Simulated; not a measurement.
# Ba2ZrO4: the cell at several levels of theory, part 2 of 3

Plane waves.

## 3. Relaxation with r2SCAN

The cell of step 2 is the starting point.

Contents of input.yaml:

```yaml
crystal:
  lattice:
    - [-2.1105594547, 2.1105594547, 6.755632467]
    - [2.1105594547, -2.1105594547, 6.755632467]
    - [2.1105594547, 2.1105594547, -6.755632467]
  atoms:
    - { symbol: Ba, position: [0.6473116353, 0.6473116353, 0.0] }
    - { symbol: Ba, position: [0.3526883647, 0.3526883647, 0.0] }
    - { symbol: Zr, position: [0.0, 0.0, 0.0] }
    - { symbol: O, position: [0.8424472976, 0.8424472976, 0.0] }
    - { symbol: O, position: [0.1575527024, 0.1575527024, 0.0] }
    - { symbol: O, position: [0.5, 0.0, 0.5] }
    - { symbol: O, position: [0.0, 0.5, 0.5] }
kpoints:
  mp_grid: { grid: [8, 8, 8] }
hamiltonian:
  xc: r2scan
scf:
  occupations: { method: fermi_dirac, width: 0.02 }
relax:
  f_tol: 0.005
  cell: {}
```

Started as:

```bash
$ dft run input.yaml --threads 4 --pin off --max-ram 6451MiB --backend cpu --events-out ev --progress --plain --runs-dir out
```

Log:

```text
Warning: RAYON_NUM_THREADS=4 ignored (pool sized by the plan → 4); use --threads N
basis.fft_grid_basis auto: the FFT boxes are laid along the combinations [[1, 0, 1], [0, 1, 1], [0, 0, 1]] of the cell's own vectors, 4.221, 4.221 and 7.386 Å long. The dense box has 32×32×54 points. Along the cell's own vectors, as sized, it would have 54×54×54, 2.85 times as many. Of the 16 symmetry operations that the crystal satisfies within crystal.symmetry.tolerance (time reversal apart; of a slab, those that keep its plane) the dense box along the cell's own vectors carries 16, and the one as laid loses 12 of those. basis.fft_grid_basis: typed keeps the cell's own vectors: state it where this run's energies or levels are differenced outside the engine with another run's, or held beside a run that keeps those vectors.
Engine: dft, aarch64-unknown-linux-gnu
Pseudopotentials: kind: paw
Pseudopotential: Ba, paw, valence charge 10, recommended cutoff 500 eV (meta_gga), Ba.paw
Pseudopotential: Zr, paw, valence charge 12, recommended cutoff 500 eV (meta_gga), Zr.paw
Pseudopotential: O, paw, valence charge 6, recommended cutoff 500 eV (meta_gga), O.paw
Functional definition: r2SCAN
  parameter k0 = 0.174
  parameter k1 = 0.065
  parameter a1 = 4.9479
  exchange = r2scan_x(k0 = k0, k1 = k1, a1 = a1)
  correlation = r2scan_c
Crystal: 7 atoms, lattice volume = 120.371 Å³
Basis set: ecut = 500 eV, 3081 PW (Γ), FFT grids on a1+a3, a2+a3, a3, exchange–correlation on 128×128×216 points (64 copies of the dense FFT grid, shifted against one another)
Bands: 35, of which v1, the nominal top of the filled ones, is band 28 counted from 1 (27 counted from 0)
Symmetry: 16 space group operations
Space group: I4/mmm (ITA 139), of the structure as read, at distance tolerance 4.9e-5 Å
k-points: 59 of 512
Non-local potential: Ba, projectors of the file, l = 0: 3, l = 1: 2, l = 2: 2, l = 3: 2
Non-local potential: Zr, projectors of the file, l = 0: 3, l = 1: 2, l = 2: 2, l = 3: 2
Non-local potential: O, projectors of the file, l = 0: 2, l = 1: 2, l = 2: 1
PAW form: soft (Blöchl's): semilocal exchange-correlation on the pseudo side does not see the compensation charge
PAW frozen core: Ba, regenerated for the run's functional (the file was generated under x = pbe(κ = 0.804, μ = 0.2195149727645171), c = pbe(β = 0.06672455060314922))
PAW frozen core: Zr, regenerated for the run's functional (the file was generated under x = pbe(κ = 0.804, μ = 0.2195149727645171), c = pbe(β = 0.06672455060314922))
PAW frozen core: O, regenerated for the run's functional (the file was generated under x = pbe(κ = 0.804, μ = 0.2195149727645171), c = pbe(β = 0.06672455060314922))
PAW one-centre angular grid: Ba, 302 points (default); XC on 160 Gauss nodes
PAW one-centre angular grid: Zr, 590 points (default); XC on 160 Gauss nodes
PAW one-centre angular grid: O, 302 points (default); XC on 160 Gauss nodes
Initial density: superposition of atomic densities (neutral atoms: chi_scale 0, normalization atom), corrected by the library's trained network
Initial wavefunctions: pseudopotential atomic-orbital guess
Functional: x = r2scan, c = r2scan; τ floored in thin density (d = 2e-4 eV/Å³)
SCF iter   1: F=—  HF=-18411.347386 eV  |F-HF|=—  |Δ(HF+E_count)|=         —  Δρ=1.11e-2  dr2=2.06e-1  dr2_τ=2.69e-1  ethr=1.77e-3  ⟨swp⟩=8.6  Hψ=10077  notcnv=0
preconditioner: auto → Resta (q_TF=auto, 2.402 Å⁻¹)  ε∞=4.0  [insulator: Δε(μ)=3.887 eV  Ē_g=13.007 eV  σ=0.020 eV  W_gap=1.00  n_scr=32 (ndim 8)  ℏωp=22.5 eV  f_vac=0.020  D(μ)=0.00/eV (n_scr^D=0)  ε∞_Penn≈4.0]
SCF iter   2: F=—  HF=-18411.539284 eV  |F-HF|=—  |Δ(HF+E_count)|=   1.92e-1  Δρ=5.67e-3  dr2=1.60e-2  dr2_τ=8.58e-3  ethr=3.67e-4  ⟨swp⟩=3.0  Hψ=4321  notcnv=0  defer=131
SCF iter   3: F=—  HF=-18411.537320 eV  |F-HF|=—  |Δ(HF+E_count)|=   1.96e-3  Δρ=2.34e-3  dr2=4.68e-3  dr2_τ=4.69e-4  ethr=2.86e-5  ⟨swp⟩=2.0  Hψ=3869  notcnv=0  defer=72
automatic band count: iteration 3 solves 34 bands in place of 35: the levels show a gap, and the empty bands left out lie too high to hold charge; the band table lists the bands solved (type scf.n_extra_bands for more)
SCF iter   4: F=—  HF=-18411.536499 eV  |F-HF|=—  |Δ(HF+E_count)|=   8.20e-4  Δρ=6.64e-4  dr2=3.61e-4  dr2_τ=7.85e-5  ethr=8.35e-6  ⟨swp⟩=2.0  Hψ=3279  notcnv=0  defer=72
SCF iter   5: F=—  HF=-18411.536486 eV  |F-HF|=—  |Δ(HF+E_count)|=   1.38e-5  Δρ=2.27e-4  dr2=4.16e-5  dr2_τ=8.81e-6  ethr=6.45e-7  ⟨swp⟩=2.0  Hψ=3202  notcnv=0  defer=72
SCF iter   6: F=—  HF=-18411.536493 eV  |F-HF|=—  |Δ(HF+E_count)|=   7.54e-6  Δρ=5.30e-5  dr2=2.77e-6  dr2_τ=2.70e-7  ethr=7.43e-8  ⟨swp⟩=2.0  Hψ=3020  notcnv=0  defer=72
SCF iter   7: F=—  HF=-18411.536495 eV  |F-HF|=—  |Δ(HF+E_count)|=   1.71e-6  Δρ=1.51e-5  dr2=2.82e-7  dr2_τ=2.77e-8  ethr=4.95e-9  ⟨swp⟩=2.0  Hψ=3449  notcnv=0  defer=72
SCF iter   8: F=-18411.536495 eV  HF=-18411.536495 eV  |F-HF|=8.31e-9  |Δ(HF+E_count)|=   3.54e-9  Δρ=4.02e-6  dr2=1.90e-8  dr2_τ=7.22e-10  ethr=1.79e-10  ⟨swp⟩=4.6  Hψ=6985  notcnv=0
SCF 1 converged in 8 iterations: F = -18411.536495 eV  dr2 = 1.90e-8
relax step   1: F+E_penalty+E_count = -18411.53649478 eV  Δ(F+E_penalty+E_count) = +0.000e0 eV  max|allowed force component| = 1.557e-1 eV/Å  Δτ_max = 0.0000 Å  P = -1.888 GPa  Ω = 120.371 Å³  (8 SCF iters, dr2 threshold 1.00e-7 eV, accepted)
Crystal: 7 atoms, lattice volume = 116.567 Å³
Basis set: ecut = 500 eV, 2977 PW (Γ), FFT grids on a1+a3, a2+a3, a3, exchange–correlation on 128×128×216 points (64 copies of the dense FFT grid, shifted against one another)
Initial density: handed on by an earlier stage of this run
Initial wavefunctions: those handed on with the density
iter 1 solved again at ethr=2.16e-5 eV; its pass at ethr=3.10e-3 eV (dr2=1.21e-2 eV) is discarded
SCF iter   1: F=—  HF=-18411.484469 eV  |F-HF|=—  |Δ(HF+E_count)|=         —  Δρ=2.86e-3  dr2=1.26e-2  dr2_τ=5.11e-2  ethr=2.16e-5  ⟨swp⟩=1.5  Hψ=9978  notcnv=0
automatic band count: iteration 1 solves 32 bands in place of 35: the levels show a gap, and the empty bands left out lie too high to hold charge; the band table lists the bands solved (type scf.n_extra_bands for more)
preconditioner: auto → Resta (q_TF=auto, 2.414 Å⁻¹)  ε∞=4.5  [insulator: Δε(μ)=3.443 eV  Ē_g=12.273 eV  σ=0.020 eV  W_gap=1.00  n_scr=32 (ndim 8)  ℏωp=22.8 eV  f_vac=0.020  D(μ)=0.00/eV (n_scr^D=0)  ε∞_Penn≈4.5]
SCF iter   2: F=—  HF=-18411.524756 eV  |F-HF|=—  |Δ(HF+E_count)|=   4.03e-2  Δρ=1.36e-3  dr2=2.15e-3  dr2_τ=1.90e-4  ethr=2.16e-5  ⟨swp⟩=3.0  Hψ=3950  notcnv=0
SCF iter   3: F=—  HF=-18411.524525 eV  |F-HF|=—  |Δ(HF+E_count)|=   2.31e-4  Δρ=6.88e-4  dr2=5.47e-4  dr2_τ=8.98e-5  ethr=3.84e-6  ⟨swp⟩=2.0  Hψ=3210  notcnv=0
SCF iter   4: F=—  HF=-18411.524481 eV  |F-HF|=—  |Δ(HF+E_count)|=   4.42e-5  Δρ=2.03e-4  dr2=5.77e-5  dr2_τ=4.92e-6  ethr=9.78e-7  ⟨swp⟩=2.0  Hψ=3045  notcnv=0
SCF iter   5: F=—  HF=-18411.524492 eV  |F-HF|=—  |Δ(HF+E_count)|=   1.09e-5  Δρ=6.17e-5  dr2=5.22e-6  dr2_τ=4.47e-7  ethr=1.03e-7  ⟨swp⟩=2.7  Hψ=3473  notcnv=0
SCF iter   6: F=-18411.524492 eV  HF=-18411.524492 eV  |F-HF|=4.42e-8  |Δ(HF+E_count)|=   6.48e-7  Δρ=1.98e-5  dr2=3.57e-7  dr2_τ=3.90e-8  ethr=1.25e-9  ⟨swp⟩=3.0  Hψ=8246  notcnv=0
SCF 2 converged in 6 iterations: F = -18411.524492 eV  dr2 = 3.57e-7
relax step   2: F+E_penalty+E_count = -18411.52449225 eV  Δ(F+E_penalty+E_count) = +1.200e-2 eV  max|allowed force component| = 3.485e-1 eV/Å  Δτ_max = 0.0245 Å  P = +2.116 GPa  Ω = 116.567 Å³  energy of the carried Pulay correction = +1.189e-3 eV  (6 SCF iters, dr2 threshold 7.00e-7 eV, rejected (line search))
Crystal: 7 atoms, lattice volume = 118.476 Å³
Basis set: ecut = 500 eV, 3017 PW (Γ), FFT grids on a1+a3, a2+a3, a3, exchange–correlation on 128×128×216 points (64 copies of the dense FFT grid, shifted against one another)
iter 1 solved again at ethr=3.66e-5 eV; its pass at ethr=3.10e-3 eV (dr2=2.05e-2 eV) is discarded
SCF iter   1: F=—  HF=-18411.525088 eV  |F-HF|=—  |Δ(HF+E_count)|=         —  Δρ=3.25e-3  dr2=2.08e-2  dr2_τ=4.32e-2  ethr=3.66e-5  ⟨swp⟩=1.5  Hψ=9733  notcnv=0
automatic band count: iteration 1 solves 32 bands in place of 35: the levels show a gap, and the empty bands left out lie too high to hold charge; the band table lists the bands solved (type scf.n_extra_bands for more)
preconditioner: auto → Resta (q_TF=auto, 2.408 Å⁻¹)  ε∞=4.4  [insulator: Δε(μ)=3.701 eV  Ē_g=12.205 eV  σ=0.020 eV  W_gap=1.00  n_scr=32 (ndim 8)  ℏωp=22.6 eV  f_vac=0.021  D(μ)=0.00/eV (n_scr^D=0)  ε∞_Penn≈4.4]
SCF iter   2: F=—  HF=-18411.548459 eV  |F-HF|=—  |Δ(HF+E_count)|=   2.34e-2  Δρ=1.48e-3  dr2=3.40e-3  dr2_τ=3.18e-4  ethr=3.66e-5  ⟨swp⟩=3.0  Hψ=3403  notcnv=0
SCF iter   3: F=—  HF=-18411.547820 eV  |F-HF|=—  |Δ(HF+E_count)|=   6.39e-4  Δρ=7.03e-4  dr2=8.86e-4  dr2_τ=1.15e-4  ethr=6.07e-6  ⟨swp⟩=2.0  Hψ=3276  notcnv=0
SCF iter   4: F=—  HF=-18411.547700 eV  |F-HF|=—  |Δ(HF+E_count)|=   1.21e-4  Δρ=2.02e-4  dr2=8.02e-5  dr2_τ=3.76e-6  ethr=1.58e-6  ⟨swp⟩=2.0  Hψ=2855  notcnv=0
SCF iter   5: F=—  HF=-18411.547702 eV  |F-HF|=—  |Δ(HF+E_count)|=   2.16e-6  Δρ=9.25e-5  dr2=9.02e-6  dr2_τ=1.48e-6  ethr=1.43e-7  ⟨swp⟩=2.0  Hψ=2937  notcnv=0
SCF iter   6: F=—  HF=-18411.547698 eV  |F-HF|=—  |Δ(HF+E_count)|=   3.65e-6  Δρ=3.63e-5  dr2=1.21e-6  dr2_τ=1.13e-7  ethr=1.61e-8  ⟨swp⟩=2.0  Hψ=3179  notcnv=0
SCF iter   7: F=—  HF=-18411.547699 eV  |F-HF|=—  |Δ(HF+E_count)|=   6.38e-7  Δρ=9.42e-6  dr2=9.73e-8  dr2_τ=1.03e-8  ethr=2.16e-9  ⟨swp⟩=2.0  Hψ=3186  notcnv=0
SCF iter   8: F=—  HF=-18411.547699 eV  |F-HF|=—  |Δ(HF+E_count)|=   6.31e-9  Δρ=1.62e-6  dr2=3.55e-9  dr2_τ=2.29e-10  ethr=1.74e-10  ⟨swp⟩=2.0  Hψ=2986  notcnv=0
SCF iter   9: F=—  HF=-18411.547699 eV  |F-HF|=—  |Δ(HF+E_count)|=  8.88e-10  Δρ=2.93e-7  dr2=9.10e-11  dr2_τ=4.50e-12  ethr=6.35e-12  ⟨swp⟩=2.0  Hψ=2893  notcnv=0
SCF iter  10: F=-18411.547699 eV  HF=-18411.547699 eV  |F-HF|=3.64e-12  |Δ(HF+E_count)|=  2.55e-11  Δρ=2.41e-8  dr2=6.33e-13  dr2_τ=4.82e-14  ethr=1.00e-12  ⟨swp⟩=4.0  Hψ=7074  notcnv=0
SCF 3 converged in 10 iterations: F = -18411.547699 eV  dr2 = 6.33e-13
relax step   3: F+E_penalty+E_count = -18411.54769877 eV  Δ(F+E_penalty+E_count) = -1.120e-2 eV  max|allowed force component| = 8.310e-2 eV/Å  Δτ_max = 0.0078 Å  P = +0.147 GPa  Ω = 118.476 Å³  energy of the carried Pulay correction = +5.873e-4 eV  (10 SCF iters, accepted)
Crystal: 7 atoms, lattice volume = 118.535 Å³
iter 1 solved again at ethr=1.93e-6 eV; its pass at ethr=3.10e-3 eV (dr2=1.08e-3 eV) is discarded
SCF iter   1: F=—  HF=-18411.547846 eV  |F-HF|=—  |Δ(HF+E_count)|=         —  Δρ=7.04e-4  dr2=1.04e-3  dr2_τ=1.50e-3  ethr=1.93e-6  ⟨swp⟩=2.2  Hψ=8935  notcnv=0
automatic band count: iteration 1 solves 33 bands in place of 35: the levels show a gap, and the empty bands left out lie too high to hold charge; the band table lists the bands solved (type scf.n_extra_bands for more)
preconditioner: auto → Resta (q_TF=auto, 2.408 Å⁻¹)  ε∞=4.3  [insulator: Δε(μ)=3.596 eV  Ē_g=12.453 eV  σ=0.020 eV  W_gap=1.00  n_scr=32 (ndim 8)  ℏωp=22.6 eV  f_vac=0.021  D(μ)=0.00/eV (n_scr^D=0)  ε∞_Penn≈4.3]
SCF iter   2: F=—  HF=-18411.548339 eV  |F-HF|=—  |Δ(HF+E_count)|=   4.93e-4  Δρ=3.13e-4  dr2=1.72e-4  dr2_τ=1.63e-5  ethr=1.85e-6  ⟨swp⟩=2.0  Hψ=3248  notcnv=0
SCF iter   3: F=—  HF=-18411.548301 eV  |F-HF|=—  |Δ(HF+E_count)|=   3.82e-5  Δρ=1.39e-4  dr2=4.13e-5  dr2_τ=4.57e-6  ethr=3.07e-7  ⟨swp⟩=2.0  Hψ=3090  notcnv=0
SCF iter   4: F=—  HF=-18411.548294 eV  |F-HF|=—  |Δ(HF+E_count)|=   6.51e-6  Δρ=3.94e-5  dr2=2.33e-6  dr2_τ=8.62e-8  ethr=7.37e-8  ⟨swp⟩=2.0  Hψ=2978  notcnv=0
SCF iter   5: F=-18411.548294 eV  HF=-18411.548294 eV  |F-HF|=1.29e-7  |Δ(HF+E_count)|=   1.15e-7  Δρ=1.79e-5  dr2=2.99e-7  dr2_τ=4.93e-8  ethr=7.71e-10  ⟨swp⟩=4.9  Hψ=7529  notcnv=0
SCF 4 converged in 5 iterations: F = -18411.548294 eV  dr2 = 2.99e-7
relax step   4: F+E_penalty+E_count = -18411.54829408 eV  Δ(F+E_penalty+E_count) = -5.953e-4 eV  max|allowed force component| = 2.106e-2 eV/Å  Δτ_max = 0.0076 Å  P = +0.046 GPa  Ω = 118.535 Å³  energy of the carried Pulay correction = +5.690e-4 eV  (5 SCF iters, dr2 threshold 4.32e-7 eV, accepted)
Crystal: 7 atoms, lattice volume = 118.595 Å³
iter 1 solved again at ethr=4.77e-8 eV; its pass at ethr=3.10e-3 eV (dr2=2.67e-5 eV) is discarded
SCF iter   1: F=—  HF=-18411.548370 eV  |F-HF|=—  |Δ(HF+E_count)|=         —  Δρ=1.85e-4  dr2=2.82e-5  dr2_τ=3.24e-4  ethr=4.77e-8  ⟨swp⟩=2.5  Hψ=9479  notcnv=0
automatic band count: iteration 1 solves 32 bands in place of 35: the levels show a gap, and the empty bands left out lie too high to hold charge; the band table lists the bands solved (type scf.n_extra_bands for more)
preconditioner: auto → Resta (q_TF=auto, 2.408 Å⁻¹)  ε∞=4.4  [insulator: Δε(μ)=3.616 eV  Ē_g=12.211 eV  σ=0.020 eV  W_gap=1.00  n_scr=32 (ndim 8)  ℏωp=22.6 eV  f_vac=0.021  D(μ)=0.00/eV (n_scr^D=0)  ε∞_Penn≈4.4]
SCF iter   2: F=—  HF=-18411.548392 eV  |F-HF|=—  |Δ(HF+E_count)|=   2.14e-5  Δρ=8.91e-5  dr2=7.35e-6  dr2_τ=4.24e-7  ethr=4.77e-8  ⟨swp⟩=2.0  Hψ=3389  notcnv=0
SCF iter   3: F=—  HF=-18411.548391 eV  |F-HF|=—  |Δ(HF+E_count)|=   6.80e-7  Δρ=3.37e-5  dr2=1.41e-6  dr2_τ=1.92e-7  ethr=1.31e-8  ⟨swp⟩=2.0  Hψ=3061  notcnv=0
SCF iter   4: F=—  HF=-18411.548391 eV  |F-HF|=—  |Δ(HF+E_count)|=   2.94e-8  Δρ=1.38e-5  dr2=1.80e-7  dr2_τ=2.99e-8  ethr=2.52e-9  ⟨swp⟩=2.0  Hψ=3072  notcnv=0
SCF iter   5: F=-18411.548391 eV  HF=-18411.548391 eV  |F-HF|=6.16e-9  |Δ(HF+E_count)|=   4.84e-8  Δρ=4.69e-6  dr2=1.91e-8  dr2_τ=1.34e-9  ethr=9.23e-11  ⟨swp⟩=4.0  Hψ=6938  notcnv=0
SCF 5 converged in 5 iterations: F = -18411.548391 eV  dr2 = 1.91e-8
relax step   5: F+E_penalty+E_count = -18411.54839111 eV  Δ(F+E_penalty+E_count) = -9.703e-5 eV  max|allowed force component| = 6.878e-3 eV/Å  Δτ_max = 0.0019 Å  P = +0.012 GPa  Ω = 118.595 Å³  energy of the carried Pulay correction = +5.503e-4 eV  (5 SCF iters, dr2 threshold 5.17e-8 eV, accepted)
Crystal: 7 atoms, lattice volume = 118.613 Å³
iter 1 solved again at ethr=1.94e-8 eV; its pass at ethr=3.10e-3 eV (dr2=1.08e-5 eV) is discarded
SCF iter   1: F=—  HF=-18411.548395 eV  |F-HF|=—  |Δ(HF+E_count)|=         —  Δρ=8.08e-5  dr2=1.11e-5  dr2_τ=3.92e-5  ethr=1.94e-8  ⟨swp⟩=2.1  Hψ=9445  notcnv=0
automatic band count: iteration 1 solves 32 bands in place of 35: the levels show a gap, and the empty bands left out lie too high to hold charge; the band table lists the bands solved (type scf.n_extra_bands for more)
preconditioner: auto → Resta (q_TF=auto, 2.408 Å⁻¹)  ε∞=4.4  [insulator: Δε(μ)=3.622 eV  Ē_g=12.212 eV  σ=0.020 eV  W_gap=1.00  n_scr=32 (ndim 8)  ℏωp=22.6 eV  f_vac=0.021  D(μ)=0.00/eV (n_scr^D=0)  ε∞_Penn≈4.4]
SCF iter   2: F=—  HF=-18411.548398 eV  |F-HF|=—  |Δ(HF+E_count)|=   3.12e-6  Δρ=4.06e-5  dr2=2.47e-6  dr2_τ=1.24e-7  ethr=1.94e-8  ⟨swp⟩=2.0  Hψ=3063  notcnv=0
SCF iter   3: F=—  HF=-18411.548399 eV  |F-HF|=—  |Δ(HF+E_count)|=   1.34e-6  Δρ=2.30e-5  dr2=7.74e-7  dr2_τ=1.06e-7  ethr=4.42e-9  ⟨swp⟩=2.0  Hψ=3073  notcnv=0
SCF iter   4: F=—  HF=-18411.548399 eV  |F-HF|=—  |Δ(HF+E_count)|=   1.08e-7  Δρ=5.94e-6  dr2=5.85e-8  dr2_τ=3.00e-9  ethr=1.38e-9  ⟨swp⟩=2.0  Hψ=3048  notcnv=0
SCF iter   5: F=—  HF=-18411.548399 eV  |F-HF|=—  |Δ(HF+E_count)|=   9.87e-9  Δρ=1.72e-6  dr2=3.21e-9  dr2_τ=4.07e-10  ethr=1.04e-10  ⟨swp⟩=2.0  Hψ=3180  notcnv=0
SCF iter   6: F=-18411.548399 eV  HF=-18411.548399 eV  |F-HF|=3.86e-10  |Δ(HF+E_count)|=  8.48e-10  Δρ=9.27e-7  dr2=7.91e-10  dr2_τ=1.13e-10  ethr=5.28e-12  ⟨swp⟩=4.0  Hψ=6603  notcnv=0
SCF 6 converged in 6 iterations: F = -18411.548399 eV  dr2 = 7.91e-10
relax step   6: F+E_penalty+E_count = -18411.54839891 eV  Δ(F+E_penalty+E_count) = -7.799e-6 eV  max|allowed force component| = 2.623e-3 eV/Å  Δτ_max = 0.0006 Å  P = -0.000 GPa  Ω = 118.613 Å³  energy of the carried Pulay correction = +5.445e-4 eV  (6 SCF iters, dr2 threshold 2.96e-9 eV, accepted)
Initial wavefunctions: pseudopotential atomic-orbital guess (no wavefunctions were taken with the density)
iter 1 solved again at ethr=7.67e-7 eV; its pass at ethr=3.10e-3 eV (dr2=4.29e-4 eV) is discarded
SCF iter   1: F=—  HF=-18411.547830 eV  |F-HF|=—  |Δ(HF+E_count)|=         —  Δρ=3.71e-5  dr2=1.57e-7  dr2_τ=9.16e-7  ethr=7.67e-7  ⟨swp⟩=2.7  Hψ=15127  notcnv=0
eigensolver tolerance schedule: the retry pair's looser diagonalisation over-reported the residual by 2739.09 of it (diagonalisation noise at 2.10 of the residual, at the tolerance the schedule requests for it); recorded, not acted on — ethr = c·dr2/N_el stays at c = 1.0e-1
preconditioner: auto → Resta (q_TF=auto, 2.408 Å⁻¹)  ε∞=4.1  [insulator: Δε(μ)=3.621 eV  Ē_g=12.894 eV  σ=0.020 eV  W_gap=1.00  n_scr=32 (ndim 8)  ℏωp=22.6 eV  f_vac=0.021  D(μ)=0.00/eV (n_scr^D=0)  ε∞_Penn≈4.1]
SCF iter   2: F=—  HF=-18411.547831 eV  |F-HF|=—  |Δ(HF+E_count)|=   2.89e-7  Δρ=1.95e-5  dr2=5.66e-8  dr2_τ=5.74e-8  ethr=2.80e-10  ⟨swp⟩=2.9  Hψ=4481  notcnv=0
SCF iter   3: F=—  HF=-18411.547831 eV  |F-HF|=—  |Δ(HF+E_count)|=   8.79e-8  Δρ=7.04e-6  dr2=3.77e-8  dr2_τ=8.37e-9  ethr=1.01e-10  ⟨swp⟩=2.0  Hψ=3489  notcnv=0
SCF iter   4: F=—  HF=-18411.547831 eV  |F-HF|=—  |Δ(HF+E_count)|=   6.38e-9  Δρ=1.30e-6  dr2=1.61e-9  dr2_τ=1.56e-10  ethr=6.73e-11  ⟨swp⟩=2.0  Hψ=2773  notcnv=0
SCF iter   5: F=-18411.547831 eV  HF=-18411.547831 eV  |F-HF|=1.46e-11  |Δ(HF+E_count)|=  2.04e-10  Δρ=2.38e-7  dr2=4.05e-11  dr2_τ=9.84e-12  ethr=1.00e-12  ⟨swp⟩=3.9  Hψ=9797  notcnv=0
SCF 7 converged in 5 iterations: F = -18411.547831 eV  dr2 = 4.05e-11
relax step   7: F+E_penalty+E_count = -18411.54783068 eV  Δ(F+E_penalty+E_count) = +5.682e-4 eV  max|allowed force component| = 2.613e-3 eV/Å  Δτ_max = 0.0000 Å  P = +0.003 GPa  Ω = 118.613 Å³  stress off target by 1.46e-2 GPa  SCF on the basis re-selected at this cell (its energy is not comparable with the rows above)  (5 SCF iters)
basis re-selected at this cell: Δ(F+E_penalty+E_count) = +5.682e-4 eV, ΔP = +0.003 GPa vs the last step (what re-selecting the basis moved, of the pressure what is left beyond the Pulay correction that the steps carried, after the strain that the cell walked since its last selection, with what the two solves' SCF thresholds leave and, on support functions, any second-order correction that the steps lacked; it is no measure of the basis error at this ecutwfc). This SCF's stress stands 1.46e-2 GPa from its target on what of the cell is left free (relax.cell.stress_tol is 5.00e-2 GPa) and its largest allowed force component is 2.61e-3 eV/Å (relax.f_tol is 5.00e-3 eV/Å): within both
SCF converged after 5 iterations
Free energy (F): -18411.547831 eV
Harris-Foulkes:  -18411.547831 eV  (|F-HF|=1.46e-11)
Internal energy: -18411.547831 eV  (E = F + TS)
E sigma→0 (E₀):  -18411.547831 eV
Fermi energy:    10.542446 eV
--- Per-component energies (eV) ---
  E_band       = -168.023452
  E_kinetic    = 1381.721286
  E_local      = -2955.021277  (includes V_loc(G=0)·N_el)
  E_nonlocal   = 375.431443
  E_hartree    = 1105.147234
  E_xc         = -770.798901
  E_vxc        = -939.308270  (∫ρ·V_xc dr)
  E_paw        = -14111.638649  (= ΣΔE_a)
  E_vpaw       = -295.822044  (= ΣTr[D̂ρ^β])
  E_aug_tail   = 0.004069  (compensation charges beyond the density's cutoff)
  E_vtau       = 54.676866  (kinetic-family band-sum trace: ∫τ·v_τ [+ j·A + Jᵃ·Aᵃ] dr)
  E_ewald      = -3436.241362
  E_core_change = -0.151674  (= ΣΔE_core)
  E_smearing   = -0.000000  (= −TS)
  E_closure    = -0.000000  (closes the sum)
  Σ components = -18411.547831   (vs F -18411.547831, Δ=0.00e0)
--- Forces (eV/Å), atoms counted from 1 ---
  atom   1  Ba    -0.00000000     0.00000000     0.00051917
  atom   2  Ba     0.00000000     0.00000000    -0.00051917
  atom   3  Zr    -0.00000000     0.00000000     0.00000000
  atom   4  O     -0.00000000     0.00000000    -0.00261321
  atom   5  O     -0.00000000     0.00000000     0.00261321
  atom   6  O      0.00000000     0.00000000     0.00000000
  atom   7  O      0.00000000     0.00000000     0.00000000
  max |Σ_I F_I| component: 1.52e-18 eV/Å
--- Stress (GPa, compression-positive) ---
       -0.003111       0.000000       0.000000
        0.000000      -0.003111      -0.000000
       -0.000000       0.000000       0.014604
  P = ⅓ Tr σ = 0.0028 GPa (0.028 kbar)
--- Relaxed structure (6 steps of the walk, 5 accepted, 1 SCFs on fresh bases) ---
  F+E_penalty+E_count = -18411.54783068 eV   max|allowed force component| = 2.613e-3 eV/Å   (the final SCF, on the basis selected at the relaxed cell)
  cell:  # Å, volume = 118.6134 Å³
    - [-2.09799251380226, 2.09799251380226, 6.736991179250667]
    - [2.09799251380226, -2.09799251380226, 6.736991179250667]
    - [2.09799251380226, 2.09799251380226, -6.736991179250667]
  atoms:
    - { symbol: Ba, position: [0.647388404329271, 0.647388404329271, 1.141132139718775e-34] }
    - { symbol: Ba, position: [0.352611595670729, 0.352611595670729, 1.8514761676688088e-34] }
    - { symbol: Zr, position: [-9.170778629380899e-21, -9.170778629378874e-21, 2.0164640290084442e-33] }
    - { symbol: O, position: [0.8428060982105793, 0.8428060982105793, -4.106300639867696e-34] }
    - { symbol: O, position: [0.15719390178942094, 0.15719390178942094, -2.459838237822267e-34] }
    - { symbol: O, position: [0.5, -9.170778629381799e-21, 0.5] }
    - { symbol: O, position: [-9.170778629380789e-21, 0.5, 0.5] }
```

Wall time 45 s (4 threads of Arm Neoverse V2, shared host); peak memory 0.83 GiB.

Ionic steps:

| step | energy change (meV/atom) | largest force (eV/Å) | pressure (GPa) | volume (Å³/atom) |
| --- | --- | --- | --- | --- |
| 1 | 0.0 | 0.1557 | -1.89 | 17.196 |
| 2* | 1.7 | 0.3485 | 2.12 | 16.652 |
| 3 | -1.6 | 0.0831 | 0.15 | 16.925 |
| 4 | -1.7 | 0.0211 | 0.05 | 16.934 |
| 5 | -1.7 | 0.0069 | 0.01 | 16.942 |
| 6 | -1.7 | 0.0026 | 0.00 | 16.945 |
| 7 | -1.6 | 0.0026 | 0.00 | 16.945 |

A star marks a trial step that the optimiser took back.

Step 7 solves the same cell on a plane-wave basis chosen anew, so the energy can jump there without a move.

The table lists every geometry solved, with passes on a fresh basis, whose energies don't compare exactly with the rows above.

|  | before | after | change |
| --- | --- | --- | --- |
| a (Å) | 4.221 | 4.196 | -0.60 % |
| c (Å) | 13.511 | 13.474 | -0.28 % |
| volume (Å³/atom) | 17.196 | 16.945 | -1.46 % |
| shortest distance (Å) | 2.111 | 2.098 | -0.60 % |
| space group | I4/mmm | I4/mmm | same |

(Part 2 of 3 ends here.)
